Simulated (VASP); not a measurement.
Runs of VASP 6.6.1 on CaNi2. Symmetry: Fd-3m, No. 227, cubic system. Conventional cell: a = 7.125 Å, b = 7.125 Å, c = 7.125 Å, α = 90.00°, β = 90.00°, γ = 90.00°. Around Ni (site symmetry -3m) lie 6 Ni at 2.52 Å. Around Ca (site symmetry -43m) lie 12 Ni at 2.95 Å and 4 Ca at 3.09 Å. The cell is a database's computed one.

```csv
task,level,potentials or basis,cell,cutoff (eV),gap on the mesh (eV),pressure (GPa),moment (μB),relaxed volume (Å³/atom)
relaxation of cell and atoms,revTPSS,"VASP PAW PBE potentials, release 64 (Ni, Ca_sv)",relaxed,600,none,0.0,0.00,14.81
relaxation of cell and atoms,revPBE,"VASP PAW PBE potentials, release 64 (Ni, Ca_sv)",relaxed,600,none,0.0,0.00,16.05
band structure,AM05,"VASP PAW PBE potentials, release 64 (Ni, Ca_sv)",as given,520,-,(a),0.00,-
relaxation of cell and atoms,MS2,"VASP PAW PBE potentials, release 64 (Ni, Ca_sv)",relaxed,600,none,0.1,0.00,14.94
relaxation of cell and atoms,LDA,"VASP PAW LDA potentials, release 64 (Ni, Ca_sv)",relaxed,600,none,0.0,0.00,(b)
```

Alike in all rows: spin collinear, ferromagnetic start; k mesh 7 × 7 × 7; smearing fermi-dirac 0.05 eV.

Task: Estimate the missing entries.

Result: (a) -1.9; (b) 14.10.

Caveats: the PAW data sets were made with another functional, which shifts forces and pressure a little (some runs).

A gap of «none» marks a metal or a gap under the smearing width.

Wall times with 6 atoms in the input: revPBE cell relaxation, 7 min; AM05 band structure, 8.7 min; LDA cell relaxation, 15 min; MS2 cell relaxation, 21 min; revTPSS cell relaxation, 22 min. They ran on one MPI rank of various AMD EPYC and Intel Xeon processors. Launch command: `mpirun -np 1 vasp_std > vasp.out`. Each time covers all that its run computed. The hosts were shared, so the times are rough.
